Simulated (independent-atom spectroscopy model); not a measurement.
**Microprobe k-ratios of EuGeAu**

Material: EuGeAu, density 10.482 g/cm³ (from a cell in the Crystallography Open Database). Simulated microprobe data: single-scattering Monte Carlo (8000 tracks, Dirac elastic cross sections, Joy-Luo stopping), k-ratios against notional pure-element standards, absorption on the way out, no fluorescence or Coster-Kronig feeding. H to Be give no line.

Beam 20 keV at normal incidence, take-off angle 40°.

| line | mass share (%) | k-ratio | k / mass fraction | escaping fraction | mean depth (nm) |
| --- | --- | --- | --- | --- | --- |
| Eu Lα | 36.0 | 0.351 | 0.97 | 0.89 | 230 |
| Ge Lα | 17.2 | 0.0877 | 0.51 | 0.27 | 280 |
| Au Mα | 46.8 | 0.335 | 0.72 | 0.50 | 270 |

Run: 0.84 s of CPU time on 1 thread of Intel(R) Xeon(R) Processor @ 2.60GHz (shared host), peak memory 0.87 GiB. The time includes the standards where they had not yet been cached.
